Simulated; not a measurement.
# One structure type, several compounds

These are results of an electronic-structure code, DFT, LDA, all-electron LAPW, scalar-relativistic, not measurements.

All compounds have space group Fm-3m with 2 atoms in the primitive cell. V0, B0 and B0′ come from third-order Birch–Murnaghan fits to pressures at five volumes, with shape and internal coordinates held; prototypes and MP cells needn't be known phases. No run is spin-polarised.

Where a row has no spin, whether a magnetic state lies lower isn't shown here.

Spin–orbit coupling is left out, though it moves levels of the heavy atoms by tenths of an eV or more.

ScS: Sc 4b (0.500 0.000 0.000), S 4a (0.000 0.000 0.000); COD 1539525, reported; 10×10×10 mesh, smearing 0.02 eV; no spin
LaP: La 4a (0.000 0.000 0.000), P 4b (0.500 0.000 0.000); COD 1538844, reported; 10×10×10 mesh, smearing 0.03 eV; no spin
TaC: Ta 4a (0.000 0.000 0.000), C 4b (0.500 0.000 0.000); COD 9008731, reported; 16×16×16 mesh, smearing 0.05 eV; no spin
YN: Y 4a (0.000 0.000 0.000), N 4b (0.500 0.000 0.000); COD 9008768, reported; 11×11×11 mesh, smearing 0.03 eV; no spin
BaS: Ba 4a (0.000 0.000 0.000), S 4b (0.500 0.000 0.000); COD 9008600, reported; 7×7×7 mesh, smearing 0.01 eV; no spin
YS: Y 4b (0.500 0.000 0.000), S 4a (0.000 0.000 0.000); COD 1539528, reported; 8×8×8 mesh, smearing 0.01 eV; no spin

```tsv
compound	V0 (Å³/atom)	B0 (GPa)	B0′
ScS	16.56	119	4.3
LaP	?	82	4.1
TaC	10.74	356	4.2
YN	14.00	182	4.2
BaS	30.83	?	4.5
YS	?	110	4.4
```

Problem. What belongs in the row "BaS", column "B0 (GPa)"?

Solution. 51.

Problem. What belongs in the row "LaP", column "V0 (Å³/atom)"?

Solution. 26.19.

Problem. Fill in "V0 (Å³/atom)" for the row "YS".

Solution. 19.90.

Cost: 53 timed runs behind this (inputs of 2 atoms) needed 3.4 to 49 s of wall time each (median 10 s), on one thread of various AMD EPYC, Arm Neoverse and Intel Xeon processors. Launch command: `dft run input.yaml --threads 1 --pin off --max-ram 3072MiB --backend cpu --events-out ev --progress --plain --runs-dir out`. The hosts were shared, so the times are rough. The program was a development build.
